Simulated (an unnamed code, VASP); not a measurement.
# Cross-check of GaSi63H (Ga-H pair in Si) between VASP and the unnamed code, part 2 of 2

One calculation is typed for both programs; each brings its own data sets. How far apart do they land? The cell is taken from a series of runs on this material, whose earlier steps may have relaxed, scaled, displaced or heated it; both programs get it as it stands.

VASP 6.6.1 and the unnamed code.

So far. Step 2 (VASP: single point, HSE06): The run ends at a pressure of -0.32 GPa, with forces up to 4.4 eV/Å.

**3. The unnamed code: single point, HSE06**

Level of this step: the unnamed code beside VASP: Kohn-Sham DFT, plane waves, HSE06 (unnamed code).

The unnamed code runs on its default PAW (the set named soft_2) files.

The same cell, functional, mesh and smearing now go to the unnamed code.

Contents of input.yaml:

```yaml
crystal:
  lattice:
    - [10.93956649, 0.0, 0.0]
    - [0.0, 10.93956649, 0.0]
    - [0.0, 0.0, 10.93956649]
  atoms:
    - { symbol: Si, position: [-0.002704964, -0.002766576, 0.248934226] }
    - { symbol: Si, position: [-0.002941107, 0.249128327, -0.003283956] }
    - { symbol: Si, position: [0.249770002, -0.000953554, -0.001249628] }
    - { symbol: Si, position: [0.230585452, 0.23241547, 0.23192792] }
    - { symbol: Si, position: [0.119558384, 0.119626695, 0.375806687] }
    - { symbol: Si, position: [0.119273892, 0.375972222, 0.119016169] }
    - { symbol: Si, position: [0.377020645, 0.121901965, 0.121583171] }
    - { symbol: Ga, position: [0.402414464, 0.401269618, 0.401129218] }
    - { symbol: Si, position: [0.000118367, -7.4348e-05, 0.749385489] }
    - { symbol: Si, position: [-0.000188535, 0.250818309, 0.499887305] }
    - { symbol: Si, position: [0.250598547, -0.000428133, 0.499809824] }
    - { symbol: Si, position: [0.250255992, 0.250226945, 0.749489637] }
    - { symbol: Si, position: [0.125090613, 0.124934609, 0.8740226] }
    - { symbol: Si, position: [0.12461799, 0.375833676, 0.625734909] }
    - { symbol: Si, position: [0.375469248, 0.123926503, 0.626037046] }
    - { symbol: Si, position: [0.37520142, 0.375251787, 0.874248678] }
    - { symbol: Si, position: [-0.000191056, 0.500108272, 0.250444234] }
    - { symbol: Si, position: [0.000137954, 0.749727141, -0.000327819] }
    - { symbol: Si, position: [0.250555228, 0.500056081, -0.000718482] }
    - { symbol: Si, position: [0.250267345, 0.749762941, 0.249960104] }
    - { symbol: Si, position: [0.124637055, 0.625936169, 0.375493234] }
    - { symbol: Si, position: [0.125132635, 0.874365823, 0.124700211] }
    - { symbol: Si, position: [0.375466934, 0.62619943, 0.123748799] }
    - { symbol: Si, position: [0.37521069, 0.874548826, 0.374961033] }
    - { symbol: Si, position: [-0.000314915, 0.499903531, 0.749975439] }
    - { symbol: Si, position: [-0.000305008, 0.750190114, 0.499569461] }
    - { symbol: Si, position: [0.24639275, 0.507457656, 0.507202251] }
    - { symbol: Si, position: [0.25013639, 0.752744142, 0.752407773] }
    - { symbol: Si, position: [0.125127743, 0.625137554, 0.874667056] }
    - { symbol: Si, position: [0.125092174, 0.874938432, 0.624778677] }
    - { symbol: Si, position: [0.374492053, 0.629163472, 0.62886359] }
    - { symbol: Si, position: [0.375623512, 0.875903629, 0.875667795] }
    - { symbol: Si, position: [0.500534248, -0.000315444, 0.250904433] }
    - { symbol: Si, position: [0.500552893, 0.25123483, -0.000593574] }
    - { symbol: Si, position: [0.749418806, -0.000145085, -0.000426063] }
    - { symbol: Si, position: [0.749888532, 0.25017273, 0.249892754] }
    - { symbol: Si, position: [0.626895192, 0.123799479, 0.375576145] }
    - { symbol: Si, position: [0.626876113, 0.375912092, 0.123581231] }
    - { symbol: Si, position: [0.874024596, 0.124753135, 0.124495355] }
    - { symbol: Si, position: [0.874659585, 0.37513917, 0.374834356] }
    - { symbol: Si, position: [0.499870386, -0.000474731, 0.75037919] }
    - { symbol: Si, position: [0.506933347, 0.244563653, 0.506451183] }
    - { symbol: Si, position: [0.751137642, -0.000538495, 0.499966757] }
    - { symbol: Si, position: [0.751604991, 0.250410569, 0.751494419] }
    - { symbol: Si, position: [0.625012027, 0.125208712, 0.874689895] }
    - { symbol: Si, position: [0.627926288, 0.374208398, 0.627648705] }
    - { symbol: Si, position: [0.875232034, 0.125427519, 0.625116134] }
    - { symbol: Si, position: [0.874894428, 0.375833012, 0.874289568] }
    - { symbol: Si, position: [0.507021567, 0.506771546, 0.24449994] }
    - { symbol: Si, position: [0.499825606, 0.750550317, -0.000725185] }
    - { symbol: Si, position: [0.751101402, 0.500274006, -0.000818152] }
    - { symbol: Si, position: [0.751714137, 0.751939255, 0.250073051] }
    - { symbol: Si, position: [0.628063515, 0.628097033, 0.373926482] }
    - { symbol: Si, position: [0.624967806, 0.874973429, 0.124869191] }
    - { symbol: Si, position: [0.87523925, 0.62542488, 0.1251283] }
    - { symbol: Si, position: [0.875052451, 0.874685685, 0.375529613] }
    - { symbol: Si, position: [0.500402099, 0.500423132, 0.74981085] }
    - { symbol: Si, position: [0.500431232, 0.75014052, 0.500148843] }
    - { symbol: Si, position: [0.749937586, 0.500196361, 0.499884088] }
    - { symbol: Si, position: [0.750140195, 0.750084052, 0.749796343] }
    - { symbol: Si, position: [0.625250388, 0.625164817, 0.874943727] }
    - { symbol: Si, position: [0.62527437, 0.875258599, 0.624903217] }
    - { symbol: Si, position: [0.875081502, 0.625016683, 0.624745821] }
    - { symbol: Si, position: [0.875129012, 0.875080392, 0.874787356] }
    - { symbol: H, position: [0.309685904, 0.332553619, 0.329802362] }
basis:
  ecutwfc: 420
  xc_grid: 2
hamiltonian:
  xc: hse06
kpoints:
  mp_grid: { grid: [1, 1, 1] }
scf:
  occupations: { method: fermi_dirac, width: 0.01 }
  max_iter: 120
output:
  forces: true
checkpoint:
  read: "../relax.run"
```

On the command line:

```sh
$ dft run input.yaml --threads 4 --pin off --max-ram 7536MiB --backend cpu --events-out ev --progress --plain --runs-dir out
```

Numbers of over 12 decimals in the logs are rounded to 6 here.

The program printed:

```text
Warning: checkpoint.read: the run can stay near the saved state's solution: 2 site(s) moved relative to the saved geometry (max |Δs| = 1.432e-2 fractional); the SCF starts from the saved state under `checkpoint.density_extrapolation: transplant`, in force with no word given; its orbitals are not used off its sites. A run without `checkpoint.read` takes nothing of the state. A lower free energy from it at the same positions (and U, V and field ramp, if any) shows a solution that this start missed, and an equal or higher one rules none out (checkpoint.read, Limitations, in the input reference)
exact exchange: scf.exx.singularity resolves to wigner_seitz, which cuts the screened interaction at the faces of the exchange supercell's Wigner-Seitz cell, so that each pair interacts once, at the shortest of its separations (the periodic images that this leaves out come, for a point-like exchange hole, to about 0.003 eV on a filled level). The cut falls within the interaction's reach, and what an exchange supercel [...]
Engine: dft, aarch64-unknown-linux-gnu
Pseudopotentials: kind: paw
Pseudopotential: Si, paw, valence charge 4, recommended cutoff 420 eV (normal), Si.paw
Pseudopotential: Ga, paw, valence charge 13, recommended cutoff 420 eV (normal), Ga.paw
Pseudopotential: H, paw, valence charge 1, recommended cutoff 420 eV (normal), H.paw
Functional definition: HSE06
  parameter a = 0.25
  parameter omega = 0.11/bohr
  exchange = pbe_x - a*pbe_x_sr(omega) + a*exact_x_sr(omega)
  correlation = pbe_c
Crystal: 65 atoms, lattice volume = 1309.183 Å³
Basis set: ecut = 420 eV, 25677 PW (Γ), exchange–correlation on 150×150×150 points (8 copies of the dense FFT grid, shifted against one another)
Bands: 198, of which v1, the nominal top of the filled ones, is band 133 counted from 1 (132 counted from 0)
Symmetry: 1 space group operations
Space group: P1 (ITA 1), of the structure as read, at distance tolerance 1.1e-4 Å
k-points: 1
Non-local potential: Si, projectors of the file, l = 0: 2, l = 1: 2, l = 2: 2
Non-local potential: Ga, projectors of the file, l = 0: 2, l = 1: 2, l = 2: 3, l = 3: 1
Non-local potential: H, projectors of the file, l = 0: 2, l = 1: 1
PAW form: soft (Blöchl's): semilocal exchange-correlation on the pseudo side does not see the compensation charge
PAW frozen core: Si, regenerated for the run's functional, and the local potential with it (the file was generated under x = pbe(κ = 0.804, μ = 0.219515), c = pbe(β = 0.066725))
PAW frozen core: Ga, regenerated for the run's functional, and the local potential with it (the file was generated under x = pbe(κ = 0.804, μ = 0.219515), c = pbe(β = 0.066725))
PAW one-centre angular grid: Si, 110 points (default); XC on 64 Gauss nodes
PAW one-centre angular grid: Ga, 590 points (default); XC on 64 Gauss nodes
PAW one-centre angular grid: H, 110 points (default); XC on 64 Gauss nodes
Initial density: read from a saved state, or passed on in memory by an earlier SCF of this step, an earlier step, the calling program or the single point that the run made first, carried with its atoms to this geometry
Initial wavefunctions: pseudopotential atomic-orbital guess
Functional: x = pbe(κ = 0.804, μ = 0.219515), c = pbe(β = 0.066725), warm-up for x = pbe(κ = 0.804, μ = 0.219515) + 0.25 (exact − pbe) at short range (hse, ω = 0.207870 Å⁻¹), c = pbe(β = 0.066725); HSE06 as pw.x's `hse` composes it (authors' and Libxc's form: `xc: wpbeh`)
iter 1 solved again at ethr=2.37e-4 eV; its pass at ethr=1.00e-1 eV (dr2=6.31e-1 eV) is discarded
SCF iter   1: F=—  HF=-43846.744336 eV  |F-HF|=—  |Δ(HF+E_count)|=         —  Δρ=7.68e-3  dr2=6.02e-1  ethr=2.37e-4  ⟨swp⟩=13.0  Hψ=1729  notcnv=0  reapply=1
preconditioner: auto → none  [insulator: Δε(μ)=0.522 eV  Ē_g=8.195 eV  σ=0.010 eV  W_gap=1.00  n_scr=202 (ndim 8)  ℏωp=16.7 eV  f_vac=0.000  D(μ)=0.00/eV (n_scr^D=0)]
[...]
SCF iter   4: F=—  HF=-43878.139967 eV  |F-HF|=—  |Δ(HF+E_count)|=   4.57e-3  Δρ=4.00e-4  dr2=1.16e-2  ethr=2.01e-8  ⟨swp⟩=5.0  Hψ=779  notcnv=0
SCF iter   5: F=—  HF=-43878.246765 eV  |F-HF|=—  |Δ(HF+E_count)|=   1.07e-1  Δρ=6.33e-4  dr2=3.30e-3  ethr=2.01e-8  ⟨swp⟩=5.0  Hψ=889  notcnv=0
SCF iter   6: F=—  HF=-43878.245672 eV  |F-HF|=—  |Δ(HF+E_count)|=   1.09e-3  Δρ=2.43e-4  dr2=6.13e-4  ethr=2.01e-8  ⟨swp⟩=4.0  Hψ=564  notcnv=0
SCF iter   7: F=—  HF=-43878.245533 eV  |F-HF|=—  |Δ(HF+E_count)|=   1.38e-4  Δρ=5.71e-5  dr2=6.00e-4  ethr=2.01e-8  ⟨swp⟩=4.0  Hψ=502  notcnv=0
SCF iter   8: F=—  HF=-43878.248656 eV  |F-HF|=—  |Δ(HF+E_count)|=   3.12e-3  Δρ=1.09e-4  dr2=1.88e-4  ethr=2.01e-8  ⟨swp⟩=5.0  Hψ=650  notcnv=0
SCF iter   9: F=-43878.248598 eV  HF=-43878.248599 eV  |F-HF|=1.38e-6  |Δ(HF+E_count)|=   5.66e-5  Δρ=1.67e-5  dr2=1.76e-5  ethr=2.01e-8  ⟨swp⟩=4.0  Hψ=455  notcnv=0
SCF 2 stopped early in 9 iterations: F = -43878.248598 eV  dr2 = 1.76e-5
  Residual-converged pass: ⟨swp⟩=4.0  Hψ=544  notcnv=0  max |occ|·‖R‖ = 5.9e-6 eV (tolerance 6.7e-6 eV)  dr2=1.80e-5  dr2_onsite=1.42e-7  max |Δocc| = 0.0e0
hybrid outer 1: dexx = +1.271e-1 eV, tail = 6.94e-5 eV
Exchange kernel: α = 0.2500, screened, ω = 0.2079 Å⁻¹, Wigner–Seitz truncation, v(0) = 945.9129 eV·Å³, q-mesh 1×1×1, nearest image of the exchange supercell L = 10.94 Å, pair-density grid 48×48×48, without the augmentation charges, whose exchange is taken in its separable form (sized by the pseudopotential files, 75×75×75 at the most)
Frozen-core exchange: fock
SCF iter   1: F=—  HF=-43878.247103 eV  |F-HF|=—  |Δ(HF+E_count)|=         —  Δρ=1.84e-5  dr2=1.22e-5  ethr=1.30e-7  ⟨swp⟩=7.0  Hψ=559  notcnv=0
preconditioner: auto → none  [insulator: Δε(μ)=1.120 eV  Ē_g=9.125 eV  σ=0.010 eV  W_gap=1.00  n_scr=202 (ndim 8)  ℏωp=16.4 eV  f_vac=0.000  D(μ)=0.00/eV (n_scr^D=0)]
SCF iter   2: F=—  HF=-43878.247100 eV  |F-HF|=—  |Δ(HF+E_count)|=   2.41e-6  Δρ=4.21e-6  dr2=6.04e-7  ethr=4.25e-9  ⟨swp⟩=3.0  Hψ=378  notcnv=0
SCF iter   3: F=—  HF=-43878.247102 eV  |F-HF|=—  |Δ(HF+E_count)|=   2.04e-6  Δρ=3.97e-6  dr2=4.62e-7  ethr=1.26e-10  ⟨swp⟩=6.0  Hψ=625  notcnv=0
SCF iter   4: F=—  HF=-43878.247102 eV  |F-HF|=—  |Δ(HF+E_count)|=   9.09e-8  Δρ=1.00e-6  dr2=1.07e-7  ethr=1.26e-10  ⟨swp⟩=4.0  Hψ=379  notcnv=0
SCF iter   5: F=—  HF=-43878.247102 eV  |F-HF|=—  |Δ(HF+E_count)|=   1.57e-8  Δρ=5.96e-7  dr2=1.33e-8  ethr=3.45e-11  ⟨swp⟩=4.0  Hψ=422  notcnv=0
SCF iter   6: F=-43878.247102 eV  HF=-43878.247102 eV  |F-HF|=1.20e-8  |Δ(HF+E_count)|=   7.54e-8  Δρ=6.87e-7  dr2=1.56e-8  ethr=2.01e-12  ⟨swp⟩=7.0  Hψ=626  notcnv=0
SCF 3 converged in 6 iterations: F = -43878.247102 eV  dr2 = 1.56e-8
  Residual-converged pass: ⟨swp⟩=2.0  Hψ=234  notcnv=0  max |occ|·‖R‖ = 2.4e-6 eV (tolerance 2.5e-6 eV)  dr2=1.56e-8  dr2_onsite=3.82e-10  max |Δocc| = 0.0e0
hybrid outer 2: dexx = +2.406e-6 eV, tail = 3.92e-8 eV, Δε = 2.81e-3 eV (about 1.00e-4 eV left of the loop's levels), ΔF = 4.11e-3 eV/Å (tail 3.23e-4)
hybrid SCF converged: 2 outer / 15 inner (+6 warm-up), last move |dexx| = 2.41e-6 eV, tail = 3.92e-8 eV
Stability not checked: this state was not tested for a lower state beside it, because the functional holds exact exchange (a hybrid, or Hartree-Fock), whose exchange loop this test does not read (fock_operator; see scf.lower_state_search)
Free energy (F): -43878.247102 eV
Frozen-core exchange: fock
Harris-Foulkes:  -43878.247102 eV  (|F-HF|=1.20e-8)
Internal energy: -43878.247102 eV  (E = F + TS)
E sigma→0 (E₀):  -43878.247102 eV
Fermi energy:    6.332234 eV
--- Per-component energies (eV) ---
  E_band       = -49.451164
  E_kinetic    = 2684.980451
  E_local      = -4618.783611  (includes V_loc(G=0)·N_el)
  E_nonlocal   = 2012.690342
  E_hartree    = 1850.516385
  E_xc         = -2895.071449
  E_vxc        = -2458.962812  (∫ρ·V_xc dr)
  E_exx        = -402.104270  (= α·E_x^exact, valence–valence)
  E_paw        = -34574.577821  (= ΣΔE_a)
  E_vpaw       = -566.195762  (= ΣTr[D̂ρ^β])
  E_aug_tail   = -0.001052  (compensation charges beyond the density's cutoff)
  E_ewald      = -7932.283995
  E_core_change = -3.612083  (= ΣΔE_core)
  E_smearing   = -0.000000  (= −TS)
  E_closure    = -0.000000  (closes the sum)
  Σ components = -43878.247102   (vs F -43878.247102, Δ=0.00e0)
--- Forces (eV/Å), atoms counted from 1 ---
  atom   1  Si     0.01103892     0.01139380    -0.08512180
  atom   2  Si     0.01127658    -0.08654133     0.01254560
  atom   3  Si    -0.06847128     0.00748788     0.00823010
  atom   4  Si     0.89942303     1.08622296     1.06383986
  atom   5  Si     0.07502344     0.07586832     0.09904640
  atom   6  Si     0.07999753     0.10038295     0.08060549
  atom   7  Si     0.08052145     0.04437008     0.04409367
  atom   8  Ga     1.34811480     0.92012071     0.96341638
  atom   9  Si    -0.00235233    -0.00371993    -0.00966943
  atom  10  Si    -0.00558861     0.01378721     0.00404839
  atom  11  Si     0.01148589    -0.00558707     0.00827438
  atom  12  Si    -0.00236688    -0.00127807    -0.00207943
  atom  13  Si     0.01105975     0.00854497    -0.00681437
  atom  14  Si     0.02291344    -0.00178278    -0.01257571
  atom  15  Si     0.00434460     0.01795376    -0.01250508
  atom  16  Si    -0.00301181    -0.00292713    -0.00117335
  atom  17  Si    -0.00608474     0.00493703     0.01229106
  atom  18  Si    -0.00198519    -0.00960480    -0.00387533
  atom  19  Si     0.01095570     0.00853419    -0.00578865
  atom  20  Si    -0.00202586    -0.00241651    -0.00250542
  atom  21  Si     0.02340426    -0.01238456    -0.00162364
  atom  22  Si     0.00976681    -0.00705922     0.00789650
  atom  23  Si     0.00347614    -0.01256775     0.01880123
  atom  24  Si    -0.00284068    -0.00219759    -0.00202191
[...]
atom  58  Si     0.00491114    -0.01312304     0.00351710
  atom  59  Si    -0.01362320     0.00611001     0.00613033
  atom  60  Si    -0.00097899    -0.00084606    -0.00031565
  atom  61  Si    -0.00094241    -0.00176080    -0.00594509
  atom  62  Si    -0.00183495    -0.00577121    -0.00239749
  atom  63  Si    -0.00774111    -0.00230190    -0.00237542
  atom  64  Si    -0.00199875    -0.00053586     0.00037154
  atom  65  H     -2.72059370    -2.46487109    -2.49065380
  max |Σ_I F_I| component: 3.65e-5 eV/Å
--- Band table (eV) ---
  k-point 0: bands = [... 129 lower, 4.8427, 5.6874, 5.7681, 5.7691, 6.8889]
  guard bands above this table: 64 of the run's 198 bands. The solve was not asked for them (output.publish_guard_bands: true or output.eigenvalues: true publishes all)
```

It took 3 min on 4 threads of Arm Neoverse N1, shared host; peak memory 2.5 GiB.

Reading the cycles: dr2 is the Hartree energy of the density residual (eV), the measure of convergence; HF is the Harris–Foulkes estimate of the energy, which meets the free energy F at convergence.

**4. Side by side**

Known differences besides the potentials themselves: exact exchange at q = 0 is treated differently, which shows on coarse meshes; VASP keeps PBE cores, the unnamed code makes them for the functional; the cutoff is 420 eV in the unnamed code and 400 eV in VASP (PREC = Accurate, projectors in real space); VASP takes a coarser grid for exact exchange (PRECFOCK = Fast). Total energies have different zeros and are not compared.

Both answers:

```
              quantity  unnamed  VASP  difference
gap on the k mesh (eV)   1.120  1.138      -0.018
```

Forces on 7 of the 65 atoms, those with the largest forces and the largest differences (eV/Å; atoms numbered as in POSCAR):

```
atom         unnamed x, y, z            VASP x, y, z
 Si4     0.899, 1.086, 1.064     0.893, 1.080, 1.056
 Si6     0.080, 0.100, 0.081     0.082, 0.095, 0.081
Si26     0.097, 0.113, 0.114     0.096, 0.117, 0.117
Si41     0.080, 0.097, 0.075     0.083, 0.099, 0.076
Si48     0.084, 0.078, 0.097     0.088, 0.081, 0.097
Ga64     1.348, 0.920, 0.963     1.329, 0.905, 0.946
 H65  -2.721, -2.465, -2.491  -2.731, -2.440, -2.444
```

The forces differ by 4.8 meV/Å r.m.s., which is 1.3 % of the r.m.s. force of 0.366 eV/Å (both taken over all components). A gap on the mesh is an upper bound, since the band edges may lie between its points.

**5. What came out**

| Property | Result |
| --- | --- |
| r.m.s. force difference (single point, HSE06) | 1.3 % of the r.m.s. force |

The r.m.s. force difference is 1.3 % of the r.m.s. force (single point, HSE06), within the 3 % picked in this series as the mark of a large difference. How closely two codes agree says nothing of how well the functional describes the real material.

[Lines on the potential files, build, host, timing and source positions are cut from VASP's logs without a mark.]

[Logs are printed without paths, hosts, clocks, repeated set-up lines and the standing remarks that a program may print on its own settings, such as how far it seeks lower states.]

[Hosts, paths, dates, database ids (printed as entryN), source tags and the programs' standing remarks are cut or masked in the printed files.]

[VASP runs that did not converge can be left out without a line of their own.]
